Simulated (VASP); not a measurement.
**MgSe (strained database structure): a r²SCAN single-point calculation in VASP**

INCAR

```
IBRION = -1
NELM = 120
ALGO = Normal
PREC = Accurate
ISMEAR = 0
LELF = .TRUE.
SIGMA = 0.01
LREAL = .FALSE.
NSW = 0
LASPH = .TRUE.
NBANDS = 11
ISIF = 2
METAGGA = R2SCAN
LCHARG = .TRUE.
EDIFF = 1E-7
ENCUT = 520
LWAVE = .FALSE.
```

KPOINTS

```
KPOINTS created by Atomic Simulation Environment
0
Gamma
8 8 8
0 0 0
```

KPOINTS_OPT

```
special points
6
Reciprocal
0.0000000000 0.0000000000 0.0000000000 1
-0.5000000000 -0.5000000000 0.0000000000 1
-0.3750000000 -0.3750000000 0.2500000000 1
-0.3750000000 0.0000000000 0.3750000000 1
0.0000000000 0.0000000000 0.5000000000 1
-0.5000000000 -0.2500000000 0.2500000000 1
```

POSCAR

```
Mg Se
 1.0000000000000000
     0.0000000000000000    2.9735406499999999    2.9735406499999999
     3.0291458600999999    0.0000000000000000    2.9735406499999999
     3.0291458600999999    2.9735406499999999    0.0000000000000000
 Mg  Se
   1   1
Cartesian
  0.0000000000000000  0.0000000000000000  0.0000000000000000
  1.5145729300499999  1.4867703249999999  1.4867703249999999
```

VASP ran with the recommended PBE PAW datasets (8 valence electrons in the cell).

Command

```
mpirun -np 1 vasp_std
```

OSZICAR

```
N       E                     dE             d eps       ncg     rms          rms(c)
DAV:   1     0.108252404937E+02    0.10825E+02   -0.32328E+03  1322   0.575E+02
DAV:   2    -0.209953375508E+02   -0.31821E+02   -0.30719E+02  1553   0.951E+01
DAV:   3    -0.228754283532E+02   -0.18801E+01   -0.18780E+01  1576   0.260E+01
DAV:   4    -0.228882943193E+02   -0.12866E-01   -0.12865E-01  1505   0.257E+00
DAV:   5    -0.228884186379E+02   -0.12432E-03   -0.12432E-03  1602   0.250E-01    0.332E+00
DAV:   6    -0.213757059914E+02    0.15127E+01   -0.10156E+00  1361   0.465E+00    0.228E+00
DAV:   7    -0.213828689415E+02   -0.71630E-02   -0.26956E-01  1469   0.230E+00    0.110E+00
DAV:   8    -0.213932198379E+02   -0.10351E-01   -0.10705E-02  1525   0.708E-01    0.123E-01
DAV:   9    -0.213933651716E+02   -0.14533E-03   -0.11070E-03  1575   0.142E-01    0.761E-02
DAV:  10    -0.213934767760E+02   -0.11160E-03   -0.14809E-04  1466   0.992E-02    0.320E-02
DAV:  11    -0.213934785675E+02   -0.17915E-05   -0.32224E-06  1558   0.120E-02    0.455E-03
DAV:  12    -0.213934784700E+02    0.97538E-07   -0.29589E-07  1548   0.304E-03
   1 F= -.21393478E+02 E0= -.21393478E+02  d E =-.979986E-65
       N       E                     dE             ncg
DAV:   1     0.622278522986E+03   -0.14167E+04      132
DAV:   2     0.443369798689E+03   -0.17891E+03      180
DAV:   3     0.433356298099E+03   -0.10014E+02      168
DAV:   4     0.433281545681E+03   -0.74752E-01      170
DAV:   5     0.433280957677E+03   -0.58800E-03      167
DAV:   6     0.433280947250E+03   -0.10427E-04      147
DAV:   7     0.433280947034E+03   -0.21623E-06      178
DAV:   8     0.433280947030E+03   -0.43980E-08      132
```

From OUTCAR

```
k-points           NKPTS =     59   k-points in BZ     NKDIM =     59   number of bands    NBANDS=     11

   NELECT =       8.0000    total number of electrons

   dimension x,y,z NGX =    32 NGY =   32 NGZ =   32
   dimension x,y,z NGXF=    64 NGYF=   64 NGZF=   64

  energy-cutoff  :      520.00
  volume of cell :       53.57
      direct lattice vectors                 reciprocal lattice vectors
     0.000000000  2.973540650  2.973540650    -0.165063032  0.168149711  0.168149711
     3.029145860  0.000000000  2.973540650     0.165063032 -0.168149711  0.168149711
     3.029145860  2.973540650  0.000000000     0.165063032  0.168149711 -0.168149711

 k-points in reciprocal lattice and weights: KPOINTS created by Atomic Simulation Env
   0.00000000  0.00000000  0.00000000       0.002
   0.12500000  0.00000000  0.00000000       0.016
   0.25000000  0.00000000  0.00000000       0.016
   0.37500000  0.00000000  0.00000000       0.016
   0.50000000  0.00000000  0.00000000       0.008
   0.12500000  0.12500000  0.00000000       0.008
   0.25000000  0.12500000  0.00000000       0.031
   0.37500000  0.12500000  0.00000000       0.031
   ...

 E-fermi :   0.3882

 k-point     1 :       0.0000    0.0000    0.0000
  band No.  band energies     occupation
      1     -11.6898      2.00000
      2       0.2161      2.00000
      3       0.2703      2.00000
      4       0.2703      2.00000
      5       3.4822      0.00000
      6       7.9674      0.00000
      7       7.9716      0.00000
      8       7.9716      0.00000
      9      10.9760      0.00000
     10      11.2961      0.00000
     11      12.7380      0.00000

 k-point     2 :       0.1250    0.0000    0.0000
  band No.  band energies     occupation
      1     -11.6171      2.00000
      2      -0.4661      2.00000
      3       0.1706      2.00000
      4       0.2164      2.00000
      5       4.1807      0.00000
      6       7.7995      0.00000
      7       8.1409      0.00000
      8       8.1564      0.00000
      9      10.4785      0.00000
     10      10.7213      0.00000
     11      12.6536      0.00000

 k-point     3 :       0.2500    0.0000    0.0000
  band No.  band energies     occupation
      1     -11.4311      2.00000
      2      -1.6487      2.00000
      3       0.0259      2.00000
      4       0.0948      2.00000
      5       5.0047      0.00000
      6       7.9684      0.00000
      7       8.1854      0.00000
      8       8.2740      0.00000
      9      10.5726      0.00000
     10      10.6322      0.00000
     11      11.8191      0.00000

 k-point     4 :       0.3750    0.0000    0.0000
  band No.  band energies     occupation
      1     -11.2271      2.00000
      2      -2.5531      2.00000
      3      -0.1058      2.00000
      4      -0.0166      2.00000
      5       5.1267      0.00000
      6       7.8262      0.00000
      7       7.9850      0.00000
      8       8.7258      0.00000
      9      11.7875      0.00000
     10      11.8583      0.00000
     11      11.9984      0.00000

 k-point     5 :       0.5000    0.0000    0.0000
  band No.  band energies     occupation
      1     -11.1363      2.00000
      2      -2.8892      2.00000
      3      -0.1572      2.00000
      4      -0.0602      2.00000
      5       5.0853      0.00000
      6       7.6705      0.00000
      7       7.8291      0.00000
      8       8.9714      0.00000
      9      12.5912      0.00000
     10      13.5724      0.00000
     11      13.7422      0.00000

 k-point     6 :       0.1250    0.1250    0.0000
  band No.  band energies     occupation
      1     -11.5917      2.00000
      2      -0.4538      2.00000
      3       0.0245      2.00000
      4       0.0660      2.00000
      5       4.4392      0.00000
      6       7.3789      0.00000
      7       8.3806      0.00000
      8       8.4596      0.00000
      9       9.6718      0.00000
     10      11.3122      0.00000
     11      13.7115      0.00000

 k-point     7 :       0.2500    0.1250    0.0000
  band No.  band energies     occupation
      1     -11.4423      2.00000
      2      -1.3504      2.00000
      3      -0.1442      2.00000
      4      -0.0740      2.00000
      5       5.2582      0.00000
      6       7.1354      0.00000
      7       8.2949      0.00000
      8       8.7372      0.00000
      9       9.6736      0.00000
     10      11.4588      0.00000
     11      13.0549      0.00000

 k-point     8 :       0.3750    0.1250    0.0000
  band No.  band energies     occupation
      1     -11.2419      2.00000
      2      -2.2586      2.00000
      3      -0.3021      2.00000
      4      -0.2402      2.00000
      5       5.5735      0.00000
      6       7.3289      0.00000
      7       8.2003      0.00000
      8       8.5113      0.00000
      9      10.9002      0.00000
     10      12.5007      0.00000
     11      12.7382      0.00000

 k-point     9 :       0.5000    0.1250    0.0000
  band No.  band energies     occupation
      1     -11.1105      2.00000
      2      -2.7419      2.00000
      3      -0.4866      2.00000
      4      -0.2550      2.00000
      5       5.5938      0.00000
      6       7.0969      0.00000
      7       8.1686      0.00000
      8       9.2321      0.00000
      9      11.7466      0.00000
     10      13.4842      0.00000
     11      13.6392      0.00000

 k-point    10 :      -0.3750    0.1250    0.0000
  band No.  band energies     occupation
      1     -11.1423      2.00000
      2      -2.6305      2.00000
      3      -0.5625      2.00000
      4      -0.1414      2.00000
      5       5.6825      0.00000
      6       7.1750      0.00000
      7       8.0944      0.00000
      8       9.1262      0.00000
      9      11.5295      0.00000
     10      12.5082      0.00000
     11      13.5760      0.00000

 k-point    11 :      -0.2500    0.1250    0.0000
  band No.  band energies     occupation
      1     -11.3132      2.00000
      2      -1.9807      2.00000
      3      -0.4593      2.00000
      4       0.0358      2.00000
      5       5.6639      0.00000
      6       7.5316      0.00000
      7       8.1581      0.00000
      8       8.3267      0.00000
      9       9.9902      0.00000
     10      12.1009      0.00000
     11      13.0038      0.00000

 k-point    12 :      -0.1250    0.1250    0.0000
  band No.  band energies     occupation
      1     -11.5073      2.00000
      2      -1.0941      2.00000
      3      -0.1504      2.00000
      4       0.1762      2.00000
      5       4.9620      0.00000
      6       7.5510      0.00000
      7       8.2652      0.00000
      8       8.3740      0.00000
      9       9.6706      0.00000
     10      10.9605      0.00000
     11      13.4905      0.00000

 k-point    13 :       0.2500    0.2500    0.0000
  band No.  band energies     occupation
      1     -11.3412      2.00000
      2      -1.5385      2.00000
      3      -0.3837      2.00000
      4      -0.3646      2.00000
      5       5.3672      0.00000
      6       6.4777      0.00000
      7       8.6649      0.00000
      8       9.4804      0.00000
      9       9.6790      0.00000
     10      12.0950      0.00000
     11      15.1054      0.00000

 k-point    14 :       0.3750    0.2500    0.0000
  band No.  band energies     occupation
      1     -11.1777      2.00000
      2      -2.0832      2.00000
      3      -0.6670      2.00000
      4      -0.5294      2.00000
      5       5.2861      0.00000
      6       6.5191      0.00000
      7       8.5710      0.00000
      8       9.7960      0.00000
      9      10.9770      0.00000
     10      13.0575      0.00000
     11      14.5432      0.00000

 k-point    15 :       0.5000    0.2500    0.0000
  band No.  band energies     occupation
      1     -11.0455      2.00000
      2      -2.4346      2.00000
      3      -1.1027      2.00000
      4      -0.5348      2.00000
      5       5.3709      0.00000
      6       7.1595      0.00000
      7       8.6479      0.00000
      8       9.4237      0.00000
      9      11.7414      0.00000
     10      13.6833      0.00000
     11      14.6942      0.00000

 k-point    16 :      -0.3750    0.2500    0.0000
  band No.  band energies     occupation
      1     -11.0328      2.00000
      2      -2.4191      2.00000
      3      -1.3863      2.00000
      4      -0.3878      2.00000
      5       5.7423      0.00000
      6       7.3867      0.00000
      7       9.0552      0.00000
      8       9.1510      0.00000
      9      11.2099      0.00000
     10      11.5733      0.00000
     11      14.7395      0.00000

 ...

  Total       -0.4571988     -0.3191601     -0.3191601      0.0000000      0.0000000      0.0000000
  in kB      -13.6746977     -9.5459962     -9.5459962      0.0000000      0.0000000      0.0000000
  external PRESSURE =     -10.9222300 kB  Pullay stress =       0.0000000 kB

 POSITION                                       TOTAL-FORCE (eV/Angst)
 -----------------------------------------------------------------------------------
      0.00000      0.00000      0.00000        -0.000000     -0.000000     -0.000000
      1.51457      1.48677      1.48677         0.000000      0.000000      0.000000
 -----------------------------------------------------------------------------------
    total drift:                                0.000002      0.000003      0.000003

  FREE ENERGIE OF THE ION-ELECTRON SYSTEM (eV)
  ---------------------------------------------------
  free  energy   TOTEN  =       -21.3934784700 eV

  energy  without entropy=      -21.3934784700  energy(sigma->0) =      -21.39347847
```

* gap between bands v and c: 3.21 eV
* least direct gap: 3.21 eV
* pressure: -1.1 GPa

Band v is the last that the valence electrons fill when counted band by band, and c is the next.

The run took about 80 s on one core of a shared host (Intel Xeon Platinum 8488C) and held 0.21 GiB at most.
